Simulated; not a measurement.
Density of states of GaFe3 (Pm-3m, a = 3.656 Å, b = 3.656 Å, c = 3.656 Å, α = 90.00°, β = 90.00°, γ = 90.00°), in states per eV and primitive cell, averaged over bins of 0.3 eV. Theory: DFT PBE, scalar-relativistic, plane waves, PAW.

Cutoff 420 eV; k points 12×12×12 on the computed 4-atom cell (Γ-centred); Gaussian smearing, width 0.10 eV; collinear spin from starting moments -0.12 2.64 2.64 2.64 μB.

The cell is relaxed at this level. The states (both spins) are summed by tetrahedra on a 18×18×18 mesh at the self-consistent density. Energies are bin centres; the table starts no lower than −8 eV and ends at 6 eV, or lower where the solved bands end.

It is a metal at this level.

```tsv
E − E_F (eV)	total	Fe 3d down	Fe 3d up	Ga 4p up	Ga 4p down	Fe 4s up	Fe 4s down	Ga 4s up	Ga 4s down
-7.90	0.82	0.02	0.04	0.05	0.05	0.11	0.10	0.21	0.22
-7.60	0.81	0.03	0.07	0.05	0.05	0.07	0.07	0.23	0.22
-7.30	0.89	0.05	0.14	0.04	0.04	0.04	0.05	0.29	0.22
-7.00	0.70	0.07	0.13	0.01	0.03	0.01	0.02	0.17	0.25
-6.70	0.25	0.07	0.00	0.00	0.01	0.00	0.00	0.00	0.15
-6.40	0.12	0.00	0.01	0.05	0.00	0.04	0.00	0.00	0.00
-6.10	0.31	0.01	0.03	0.08	0.05	0.07	0.04	0.01	0.00
-5.80	0.49	0.02	0.06	0.12	0.08	0.10	0.07	0.02	0.01
-5.50	0.74	0.03	0.13	0.17	0.12	0.13	0.09	0.03	0.01
-5.20	1.48	0.05	0.48	0.32	0.15	0.24	0.11	0.07	0.02
-4.90	1.65	0.09	0.64	0.25	0.21	0.19	0.14	0.06	0.04
-4.60	1.56	0.16	0.44	0.26	0.29	0.13	0.18	0.01	0.06
-4.30	2.68	0.22	1.36	0.34	0.28	0.19	0.17	0.01	0.07
-4.00	2.33	0.23	1.40	0.13	0.25	0.09	0.13	0.01	0.05
-3.70	5.45	0.42	3.83	0.41	0.30	0.19	0.15	0.01	0.06
-3.40	2.90	0.30	1.94	0.17	0.26	0.06	0.10	0.01	0.02
-3.10	4.95	0.31	4.03	0.20	0.17	0.07	0.07	0.01	0.02
-2.80	3.76	0.55	2.63	0.13	0.19	0.06	0.10	0.00	0.01
-2.50	5.83	0.70	4.33	0.14	0.26	0.06	0.23	0.00	0.00
-2.20	8.15	3.44	3.09	0.09	0.93	0.06	0.33	0.01	0.01
-1.90	5.51	0.94	4.17	0.06	0.13	0.05	0.07	0.01	0.00
-1.60	9.44	2.93	6.00	0.07	0.12	0.06	0.10	0.01	0.00
-1.30	7.89	2.44	4.83	0.11	0.07	0.14	0.10	0.03	0.00
-1.00	4.80	2.02	2.14	0.06	0.08	0.13	0.06	0.10	0.00
-0.70	5.44	3.20	1.55	0.06	0.11	0.14	0.04	0.09	0.00
-0.40	5.47	2.57	2.25	0.06	0.15	0.09	0.03	0.09	0.01
-0.10	2.66	1.41	0.79	0.07	0.14	0.03	0.02	0.06	0.01
0.20	1.26	0.89	0.14	0.09	0.05	0.01	0.01	0.02	0.00
0.50	2.50	2.05	0.20	0.11	0.02	0.02	0.03	0.00	0.00
0.80	5.23	4.17	0.50	0.28	0.02	0.07	0.05	0.01	0.01
1.10	6.79	5.56	0.43	0.34	0.06	0.09	0.12	0.03	0.01
1.40	5.08	3.98	0.26	0.27	0.06	0.08	0.12	0.03	0.10
1.70	4.47	3.60	0.20	0.26	0.03	0.07	0.04	0.03	0.08
2.00	2.29	1.70	0.16	0.24	0.01	0.07	0.00	0.04	0.00
2.30	0.94	0.34	0.13	0.23	0.06	0.06	0.00	0.05	0.00
2.60	1.30	0.58	0.11	0.22	0.17	0.06	0.02	0.05	0.00
2.90	2.12	1.11	0.10	0.21	0.36	0.06	0.08	0.06	0.02
3.20	1.42	0.53	0.09	0.20	0.26	0.06	0.07	0.06	0.03
3.50	1.18	0.35	0.08	0.20	0.23	0.06	0.06	0.06	0.03
3.80	1.06	0.27	0.07	0.18	0.20	0.07	0.06	0.05	0.05
4.10	0.97	0.22	0.06	0.17	0.19	0.07	0.05	0.05	0.06
4.40	0.95	0.20	0.05	0.16	0.19	0.07	0.06	0.04	0.08
4.70	1.02	0.18	0.05	0.16	0.19	0.13	0.07	0.03	0.07
5.00	1.03	0.13	0.06	0.13	0.16	0.24	0.07	0.02	0.06
5.30	0.97	0.11	0.05	0.11	0.16	0.24	0.08	0.01	0.05
5.60	0.95	0.09	0.04	0.09	0.15	0.23	0.08	0.02	0.04
```

The columns after the total are the main Löwdin projections on the occupied valence shells of the potentials; 1 other is left out. The rest of the total lies in those, in shells that are empty in the free atom, which aren't projected, and between the atoms.

Only parallel moments were tried here.

Only this magnetic start was tried.

Time and hardware: 3 timed runs behind this took 18 to 87 s of wall time each, on one thread of Arm Neoverse V1 (where recorded). Launch command of the longest: `dft run input.yaml --threads 1 --pin off --max-ram 2560MiB --backend cpu --events-out ev --progress --plain --runs-dir out`. Some hosts were shared, and the program was a development build.
